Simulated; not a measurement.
# Hf₂S: competing structures

Level of theory: DFT PBE, scalar-relativistic, plane waves, PAW. Settings: cutoff 420 eV, Γ-centred meshes spaced at most about 0.3 Å⁻¹, and about 0.25 Å⁻¹ or finer for metals (2π included), Gaussian smearing. No spin polarisation.

The zero of energy is the elements' standard structures at the same level; no fitted shifts are applied.

These are static total energies at zero pressure. The comparison covers the computed candidates alone. Spin–orbit coupling, which can matter for Hf, is left out. The reference form of S is held partly by dispersion forces, which this level lacks.

Invented guesses and database cells were relaxed alike, and ends that match in structure were merged. ΔE counts from the first row. Coordination counts S atoms around Hf (those within 1.25 times the shortest such distance or 1.15 times the sum of covalent radii; the shortest distance is added where it is long for a bond; a slash parts the counts of unlike sites). The ends were matched against large subsets of the Crystallography Open Database and the Materials Project, so a missing match doesn't prove that a structure is unreported.

```
 #                                             reached from                type and space group  atoms  Å³/atom       coordination  ΔE (meV/atom)  gap on mesh (eV)       in databases                                                checks
 1                                 a Materials Project cell                  P6_3/mmc (No. 194)      6     19.6               Hf 3              0              0.00  Materials Project  no imaginary mode at Γ (other wave vectors untested)
 2                                3R molybdenite type (R3m)  anti-3R molybdenite, R3m (No. 160)      3     19.4               Hf 3             49              0.00           no match                                                     -
 3                                      Tl2Au type (I4/mcm)                    I4/mcm (No. 140)      6     18.1               Hf 4            157              0.00           no match                                                     -
 4  ordered vacancies on the anion sites of nickel arsenide                     P-6m2 (No. 187)      3     20.0               Hf 3            370              0.00           no match                                                     -
 5                                      Cu2Sb type (P4/nmm)                    P4/nmm (No. 129)      6     18.0             Hf 4/5            456              0.00           no match                                                     -
 6                                              random cell                       Cmmm (No. 65)      3     22.1               Hf 2            770              0.00           no match                                                     -
 7                                              random cell                       Cmmm (No. 65)      3     24.7               Hf 2           1041              0.00           no match                                                     -
 8                                              random cell                    P6/mmm (No. 191)      3     23.1               Hf 1           1142              0.00           no match                                                     -
 9                                              random cell                    P4/mmm (No. 123)      3     24.1  Hf 4/8 from 3.9 Å           1184              0.00           no match                                                     -
10                                              random cell                    P4/mmm (No. 123)      3     23.7               Hf 1           1463              0.00           no match                                                     -
11                           cubic Laves (C15) type (Fd-3m)                     Fd-3m (No. 227)      6     22.3    Hf 6 from 3.4 Å           1596              0.00           no match                                                     -
```

The lowest: Space group P6_3/mmc (No. 194), hexagonal, a = 3.388 Å, c = 11.805 Å. Around Hf lie 3 S at 2.63 Å, 3 Hf at 3.08 Å and 7 Hf at 3.39–3.53 Å; S has 6 Hf at 2.63 Å. Its energy over the elements is −1.03 eV/atom. Whether it is stable depends on the other phases of the system, which aren't compared here. Materials Project cells can be hypothetical, and an observed structure of this formula, if there is one, may be missing.

```cif
data_structure
_symmetry_space_group_name_H-M 'P6_3/mmc'
_symmetry_Int_Tables_number 194
_cell_length_a 3.3880
_cell_length_b 3.3880
_cell_length_c 11.8045
_cell_angle_alpha 90.000
_cell_angle_beta 90.000
_cell_angle_gamma 120.000
_cell_volume 117.35
loop_
_atom_site_label
_atom_site_type_symbol
_atom_site_symmetry_multiplicity
_atom_site_Wyckoff_symbol
_atom_site_fract_x
_atom_site_fract_y
_atom_site_fract_z
_atom_site_occupancy
Hf1 Hf 4 f 0.66667 0.33333 0.89938 1
S1 S 2 b 0.00000 0.00000 0.75000 1
```

The second: Space group R3m (No. 160), trigonal, a = 3.341 Å, c = 18.084 Å. Hf on its first site is surrounded by 3 S at 2.63 Å, 3 Hf at 3.10 Å, 6 Hf at 3.34 Å and 1 Hf at 3.60 Å; around Hf on its second site lie 3 S at 2.65 Å, 3 Hf at 3.10 Å, 6 Hf at 3.34 Å and 1 Hf at 3.60 Å; S is surrounded by 6 Hf at 2.63–2.65 Å and 6 S at 3.34 Å. Counting S atoms around Hf, the first and the second both have Hf 3. Cells relaxed within their symmetry can be saddle points.

Space group R3m:H (No. 160). a = 3.341 Å, b = 3.341 Å, c = 18.084 Å, α = 90.00°, β = 90.00°, γ = 120.00°
```json
{"atom": "Hf", "site": "3a", "symmetry": "3m", "x": "0.0000", "y": "0.0000", "z": "0.2341"}
{"atom": "Hf", "site": "3a", "symmetry": "3m", "x": "0.3333", "y": "0.6667", "z": "0.0998"}
{"atom": "S", "site": "3a", "symmetry": "3m", "x": "0.6667", "y": "0.3333", "z": "0.3327"}
```

Some types were kept out of the candidates beforehand, so the set may lack a known form.
